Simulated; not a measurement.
Input and command of a calculation (plane waves; scalar-relativistic PAW potentials unless the input names others):

```yaml
crystal:
  lattice:
    - [1.9913628294, -1.9913628294, 0.0]
    - [1.9913628294, 0.0, -1.9913628294]
    - [9.6975021251, 9.6975021251, 9.6975021251]
  atoms:
    - { symbol: Al, position: [0.6666666667, 0.6666666667, 0.0684356491] }
    - { symbol: Al, position: [0.0, 0.0, 0.7529290384] }
    - { symbol: Al, position: [0.3333333333, 0.3333333333, 0.2053343269] }
    - { symbol: Al, position: [0.6666666667, 0.6666666667, 0.4791316827] }
    - { symbol: Al, position: [0.0, 0.0, 0.3422330048] }
    - { symbol: Al, position: [0.3333333333, 0.3333333333, 0.6160303606] }
basis:
  ecutwfc: 420
kpoints:
  mp_grid: { grid: [24, 23, 6] }
hamiltonian:
  xc: pbe
  dispersion: d3bj
scf:
  occupations: { method: gaussian, width: 0.15 }
  max_iter: 50
output:
  forces: true
  eigenvalues: true
  stress: true
```

```bash
dft run input.yaml --threads 2 --pin off --max-ram 5120MiB --backend cpu --events-out ev --progress --plain --runs-dir out
```

Abridged log:
```
Warning: crystal.symmetry: narrowed to the stabiliser of the k-point mesh — unitary ops 12 → 2; excluded 10 operations that carry a point of the 24×23×6 mesh (shift [0, 0, 0]) off the mesh (the run samples exactly the mesh kpoints.mp_grid names, as under crystal.symmetry.detect: false, and its converged state has the mesh's symmetry, not the crystal's; ε∞, the Born charges and the force constants of a linear response (`dielectric:` by the response, `phonons.method: dfpt`) are averaged over those of the crystal's operations that the state keeps within a tolerance, where `mesh_tensors`, `unavera ...
Basis set: ecut = 420 eV, 2289 PW (Γ), exchange–correlation on 40×40×240 points (8 copies of the dense FFT grid, shifted against one another)
Bands: 15, of which v1, the nominal top of the filled ones, is band 9 counted from 1 (8 counted from 0)
Symmetry: 2 space group operations
k-points: 1658 of 3312
SCF iter   1: F=—  HF=-3226.134517 eV  |F-HF|=—  |Δ(HF+E_count)|=         —  Δρ=1.95e-3  dr2=1.26e-1  ethr=1.77e-3  ⟨swp⟩=6.6  Hψ=168239  notcnv=0
SCF iter   2: F=—  HF=-3226.128564 eV  |F-HF|=—  |Δ(HF+E_count)|=   5.95e-3  Δρ=6.13e-4  dr2=7.87e-4  ethr=7.00e-4  ⟨swp⟩=1.0  Hψ=38134  notcnv=0  defer=2
SCF iter   3: F=—  HF=-3226.128595 eV  |F-HF|=—  |Δ(HF+E_count)|=   3.11e-5  Δρ=1.67e-4  dr2=1.93e-4  ethr=4.37e-6  ⟨swp⟩=2.2  Hψ=37138  notcnv=0  defer=2
SCF iter   4: F=—  HF=-3226.128572 eV  |F-HF|=—  |Δ(HF+E_count)|=   2.31e-5  Δρ=3.15e-5  dr2=1.38e-5  ethr=1.07e-6  ⟨swp⟩=2.1  Hψ=33601  notcnv=0  defer=2
SCF iter   5: F=—  HF=-3226.128569 eV  |F-HF|=—  |Δ(HF+E_count)|=   3.20e-6  Δρ=8.09e-6  dr2=1.08e-7  ethr=7.67e-8  ⟨swp⟩=1.5  Hψ=28285  notcnv=0  defer=2
SCF iter   6: F=-3226.128569 eV  HF=-3226.128569 eV  |F-HF|=4.27e-10  |Δ(HF+E_count)|=   6.30e-8  Δρ=2.23e-6  dr2=1.07e-8  ethr=5.56e-10  ⟨swp⟩=9.5  Hψ=131952  notcnv=0
SCF 1 converged in 6 iterations: F = -3226.128569 eV  dr2 = 1.07e-8
SCF converged after 6 iterations
Free energy (F): -3226.128569 eV
Harris-Foulkes:  -3226.128569 eV  (|F-HF|=4.27e-10)
Internal energy: -3226.099270 eV  (E = F + TS)
E sigma→0 (E₀):  -3226.113919 eV
Entropy (-TS):   -0.029299 eV (-4.883 meV/atom)
Fermi energy:    6.233963 eV
  E_disp       = -1.824654  (pairwise vdW)
--- Forces (eV/Å), atoms counted from 1 ---
  atom   1  Al    -0.10787925    -0.10652906    -0.10835436
  atom   2  Al     0.10787925     0.10652906     0.10835436
  atom   3  Al     0.06676451     0.06639753     0.06836297
  atom   4  Al     0.02266568     0.02156254     0.02167593
  atom   5  Al    -0.02266568    -0.02156254    -0.02167593
  atom   6  Al    -0.06676451    -0.06639753    -0.06836297
--- Stress (GPa, compression-positive) ---
       -0.705778       0.656198       0.557798
        0.656198      -0.874289       0.688708
        0.557798       0.688708      -0.757254
  P = ⅓ Tr σ = -0.7791 GPa (-7.791 kbar)
```

One setting here is unusual or wrong in general: a mesh that breaks the symmetry (kpoints.mp_grid.grid: [24, 24, 5] → [24, 23, 6]). For this cell it did little harm to the result: the run converged in 6 SCF iterations (reference: 6) with an energy at zero smearing 0.75 meV/atom below the reference's, pressure -0.78 GPa, largest force 0.186 eV/Å, no gap on the mesh. The program drops the symmetry operations that the mesh breaks, which leaves more k-points to solve, 1658 here. The stress tensor, though, breaks the crystal's symmetry by up to 0.10 GPa, which comes from the mesh. A reference run from the same start on usual settings converged with pressure -0.79 GPa, largest force 0.195 eV/Å, no gap on the mesh.

The run took 40 s on 2 threads of Intel(R) Xeon(R) 6975P-C (Granite Rapids), on a shared host, peak memory 2.3 GiB.